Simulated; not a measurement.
The cell is COD entry 1510818, as deposited and not checked against the literature; nothing was relaxed.

An input for B2Ru and the output that it gave: DFT, PBE, all-electron LAPW, scalar-relativistic.

```yaml
crystal:
  lattice:
    - [2.865, 0.0, 0.0]
    - [0.0, 4.645, 0.0]
    - [0.0, 0.0, 4.045]
  atoms:
    - { symbol: B, position: [0.0, 0.809, 0.361] }
    - { symbol: B, position: [0.0, 0.191, 0.361] }
    - { symbol: B, position: [0.5, 0.309, 0.639] }
    - { symbol: B, position: [0.5, 0.691, 0.639] }
    - { symbol: Ru, position: [0.0, 0.0, 0.8492] }
    - { symbol: Ru, position: [0.5, 0.5, 0.1508] }
kpoints:
  mp_grid: { grid: [11, 7, 8] }
  band_path:
    path:
      - [0.0, 0.0, 0.0]
      - [0.5, 0.0, 0.0]
      - [0.5, 0.5, 0.0]
      - [0.0, 0.5, 0.0]
      - [0.0, 0.0, 0.0]
      - [0.0, 0.0, 0.5]
      - [0.5, 0.0, 0.5]
      - [0.5, 0.5, 0.5]
      - [0.0, 0.5, 0.5]
    npoints: 8
scf:
  occupations: { method: fermi_dirac, width: 0.05 }
hamiltonian:
  xc: pbe
  pseudopotentials: { kind: all_electron, lapw: { basis_error: 0.0005 } }
output:
  forces: true
  stress: true
  eigenvalues: true
  populations: true
  dos: { projected: true, de: 0.2, e_range: [-14, 8] }
```

What the program printed:

```
B: projections on atomic orbitals take those of the free atom 1s2 2s2 2p1, of charge +0.00 (hamiltonian.pseudopotentials.projection_atoms)
Ru: projections on atomic orbitals take those of the free atom 1s2 2s2 2p6 3s2 3p6 3d10 4s2 4p6 4d7 5s1, of charge +0.00 (hamiltonian.pseudopotentials.projection_atoms)
LAPW: plane waves up to 9.311 Å⁻¹, error target 5.0e-4 eV per atom; small_component_spin mean_spin; B in spheres of 0.887 Å, 5 of its electrons in bands, Dirac shells []; Ru in spheres of 1.269 Å, 32 of its electrons in bands, Dirac shells []
Engine: dft
Pseudopotentials: kind: all_electron
Pseudopotential: B, LAPW, valence charge 5, Koelling and Harmon's equation, gaussian nucleus
Pseudopotential: Ru, LAPW, valence charge 32, Koelling and Harmon's equation, gaussian nucleus
Functional definition: PBE
  parameter kappa = 0.804
  parameter beta = 0.06672455060314922
  exchange = pbe_x(kappa = kappa, mu = beta*pi^2/3)
  correlation = pbe_c(beta = beta)
Crystal: 6 atoms, lattice volume = 53.831 Å³
Basis set: ecut = 330.3261089517105 eV, 723 PW (Γ), exchange–correlation at level 2
Bands: 51, of which v1, the nominal top of the filled ones, is band 42 counted from 1 (41 counted from 0)
Symmetry: 8 space group operations
Space group: Pmmn (ITA 59), of the structure as read, at distance tolerance 3.8e-5 Å
k-points: 120 of 616
Non-local potential: B, projectors of the file, none
Non-local potential: Ru, projectors of the file, none
Initial density: superposition of atomic densities (chi_scale 0.1, normalization cell, long waves kept (reshape's long-wave potential 0.00 eV rms))
Initial wavefunctions: plane waves of lowest kinetic energy (no species holds an atomic orbital)
Functional: x = pbe(κ = 0.804, μ = 0.2195149727645171), c = pbe(β = 0.06672455060314922)
iter 1 solved again at ethr=2.06e-2 eV; its pass at ethr=1.00e-1 eV (dr2=1.73e1 eV) is discarded
SCF iter   1: F=—  HF=-249302.865714 eV  |F-HF|=—  |Δ(HF+E_count)|=         —  Δρ=1.35e-1  dr2=1.73e1  ethr=2.06e-2  ⟨swp⟩=2.0  Hψ=40142  notcnv=0
preconditioner: auto → Kerker (q_TF=auto, 2.938 Å⁻¹)  [metal: Δε(μ)=0.006 eV  Ē_g=10.062 eV  σ=0.050 eV  W_gap=0.03  n_scr=20 (ndim 8)  ℏωp=26.8 eV  f_vac=0.000  D(μ)=2.69/eV (n_scr^D=20)]
SCF iter   2: F=—  HF=-249298.753361 eV  |F-HF|=—  |Δ(HF+E_count)|=    4.11e0  Δρ=5.23e-2  dr2=1.99e0  ethr=2.06e-2  ⟨swp⟩=2.9  Hψ=16426  notcnv=0
SCF iter   3: F=—  HF=-249297.071321 eV  |F-HF|=—  |Δ(HF+E_count)|=    1.68e0  Δρ=3.38e-2  dr2=1.05e0  ethr=2.37e-3  ⟨swp⟩=2.7  Hψ=18229  notcnv=0
iter 4 solved again at ethr=8.72e-5 eV; its pass at ethr=1.25e-3 eV (dr2=7.32e-2 eV) is discarded
SCF iter   4: F=—  HF=-249296.908645 eV  |F-HF|=—  |Δ(HF+E_count)|=         —  Δρ=1.08e-2  dr2=7.31e-2  ethr=8.72e-5  ⟨swp⟩=2.0  Hψ=29093  notcnv=0
the basis was enlarged: its passes take 1.3 MiB over the memory plan, 2 of 2 planned eigensolver slots
SCF iter   5: F=—  HF=-249296.848101 eV  |F-HF|=—  |Δ(HF+E_count)|=   6.05e-2  Δρ=2.95e-3  dr2=7.42e-3  ethr=8.70e-5  ⟨swp⟩=2.0  Hψ=18037  notcnv=0
SCF iter   6: F=—  HF=-249296.847206 eV  |F-HF|=—  |Δ(HF+E_count)|=   8.95e-4  Δρ=1.22e-3  dr2=1.71e-3  ethr=8.83e-6  ⟨swp⟩=2.0  Hψ=17140  notcnv=0
SCF iter   7: F=—  HF=-249296.846954 eV  |F-HF|=—  |Δ(HF+E_count)|=   2.52e-4  Δρ=3.67e-4  dr2=1.17e-4  ethr=2.03e-6  ⟨swp⟩=2.0  Hψ=17107  notcnv=0
SCF iter   8: F=—  HF=-249296.846949 eV  |F-HF|=—  |Δ(HF+E_count)|=   4.47e-6  Δρ=1.17e-4  dr2=1.14e-5  ethr=1.40e-7  ⟨swp⟩=3.0  Hψ=17657  notcnv=0
SCF iter   9: F=—  HF=-249296.846948 eV  |F-HF|=—  |Δ(HF+E_count)|=   1.50e-6  Δρ=6.15e-5  dr2=3.68e-6  ethr=1.35e-8  ⟨swp⟩=2.0  Hψ=17107  notcnv=0
SCF iter  10: F=-249296.846947 eV  HF=-249296.846947 eV  |F-HF|=8.70e-8  |Δ(HF+E_count)|=   1.11e-6  Δρ=1.07e-5  dr2=9.80e-8  ethr=4.38e-9  ⟨swp⟩=2.0  Hψ=17107  notcnv=0
SCF 1 converged in 10 iterations: F = -249296.846947 eV  dr2 = 9.80e-8
the search or the solves at the SCF's close seem to have found levels that the self-consistency loop had missed (the run counts 1). By its estimate they hold under 1e-12 electrons; where the run keeps them, the occupations were computed again with them
NSCF: frozen V_eff on 65 k-points
SCF converged after 10 iterations
Free energy (F): -249296.846947 eV
Harris-Foulkes:  -249296.846947 eV  (|F-HF|=8.70e-8)
Internal energy: -249296.834185 eV  (E = F + TS)
E sigma→0 (E₀):  -249296.840566 eV
Entropy (-TS):   -0.012762 eV (-2.127 meV/atom)
Fermi energy:    18.949979 eV
--- Per-component energies (eV) ---
  E_band       = -11504.806469
  E_kinetic    = 259118.772133
  E_xc         = -7728.437924
  E_electrostatic = -500687.168393  (all electrons and nuclei)
  E_smearing   = -0.012762  (= −TS)
  E_closure    = 0.000000  (closes the sum)
  E_atoms      = -249249.836028  (free atoms, spherical and without spin; not in F)
  Σ components = -249296.846947   (vs F -249296.846947, Δ=0.00e0)
  Basis errors (estimates in eV, not in F): energy 2.2e-4 per atom: plane waves 1.9e-4 (1.1e-4 summed), levels above the bands 2.7e-67, relativity 1.4e-8, radial functions 2.3e-5, core shells 1.8e-7; eigenvalues (radial functions only) 1.1e-6; not estimated: angular momenta, meshes, grids; target (lapw.basis_error) 5.0e-4; muffin-tin radii B 0.887 Å, Ru 1.269 Å
--- Forces (eV/Å), atoms counted from 1 ---
  atom   1  B      0.00000000    -0.38836236     0.19094310
  atom   2  B      0.00000000     0.38836236     0.19094310
  atom   3  B      0.00000000    -0.38836236    -0.19094310
  atom   4  B      0.00000000     0.38836236    -0.19094310
  atom   5  Ru     0.00000000     0.00000000    -0.25958053
  atom   6  Ru     0.00000000     0.00000000     0.25958053
  max |Σ_I F_I| component: 5.55e-17 eV/Å
--- Stress (GPa, compression-positive) ---
       -0.259070       0.000000       0.000000
        0.000000       3.235741       0.000000
        0.000000       0.000000       2.479934
  P = ⅓ Tr σ = 1.8189 GPa (18.189 kbar)
--- Band table (eV; the first three rows and the last of 120) ---
  k-point 0: bands = ["-425.3776", "-425.3776", "-425.2456", "-425.2456", "-425.2286", "-425.2286", "-251.4179", "-251.4179", "-251.3961", "-251.3961", "-251.3480", "-251.3480", "-251.2909", "-251.2909", "-251.2684", "-251.2684", "-155.0556", "-155.0518", "-155.0509", "-155.0472", "-54.6088", "-54.5779", "-24.8734", "-24.8348", "-24.6667", "-24.4322", "-24.3875", "-24.3225", "4.9898", "8.9931", "10.0896", "12.2899", "12.6520", "13.7699", "14.5262", "14.9636", "15.0968", "15.8323", "15.9335", "16.7343", "17.1926", "17.8480", "18.9450", "20.7097", "22.7940", "23.2530", "23.3186", "23.9647", "24.9776", "26.4934", "26.4982"]
  k-point 1: bands = ["-425.3776", "-425.3776", "-425.2456", "-425.2456", "-425.2286", "-425.2286", "-251.4179", "-251.4179", "-251.3961", "-251.3961", "-251.3480", "-251.3480", "-251.2909", "-251.2909", "-251.2684", "-251.2684", "-155.0556", "-155.0518", "-155.0510", "-155.0472", "-54.6088", "-54.5780", "-24.8732", "-24.8372", "-24.6658", "-24.4333", "-24.3870", "-24.3228", "5.1196", "9.1253", "9.9681", "12.0362", "12.7167", "14.0845", "14.5318", "14.6743", "15.1765", "15.5825", "15.8060", "16.8350", "17.2334", "17.7232", "19.2941", "20.4524", "22.8977", "22.9706", "23.2885", "23.6615", "25.0024", "26.3025", "26.6177"]
  k-point 2: bands = ["-425.3776", "-425.3776", "-425.2456", "-425.2456", "-425.2286", "-425.2286", "-251.4179", "-251.4179", "-251.3961", "-251.3961", "-251.3480", "-251.3480", "-251.2909", "-251.2909", "-251.2684", "-251.2684", "-155.0556", "-155.0518", "-155.0510", "-155.0472", "-54.6086", "-54.5781", "-24.8725", "-24.8433", "-24.6635", "-24.4358", "-24.3859", "-24.3236", "5.4778", "9.4132", "9.7211", "11.4934", "12.7965", "14.3223", "14.5412", "14.8879", "15.1523", "15.3606", "15.4066", "16.8649", "17.2041", "17.3857", "19.5941", "20.1805", "21.8110", "23.2238", "23.5308", "23.8969", "24.9234", "25.9199", "26.8385"]
  k-point 119: bands = ["-425.3776", "-425.3776", "-425.2456", "-425.2456", "-425.2286", "-425.2286", "-251.4179", "-251.4179", "-251.3961", "-251.3961", "-251.3480", "-251.3480", "-251.2909", "-251.2909", "-251.2684", "-251.2684", "-155.0538", "-155.0537", "-155.0491", "-155.0490", "-54.5678", "-54.5668", "-24.8312", "-24.8305", "-24.6902", "-24.6867", "-24.4854", "-24.4797", "9.2240", "9.6126", "10.2208", "10.4943", "12.2405", "12.3921", "14.3266", "14.7884", "15.4484", "15.5072", "15.8513", "16.2208", "16.5219", "16.5403", "19.6585", "19.7050", "20.1489", "20.3330", "24.7035", "24.7287", "25.8835", "25.8969", "28.3498"]
--- Löwdin populations: 6 sites ---
  site symbol       q [e]
     0      B      5.2795
     1      B      5.2795
     2      B      5.2795
     3      B      5.2795
     4     Ru     43.3832
     5     Ru     43.3832
  spilling = 0.001069 (of n_electrons = 108.000000)
```

The run behind this (6 atoms in its input) took 37 s (wall time) on 2 threads (processor not recorded). The program was a development build.
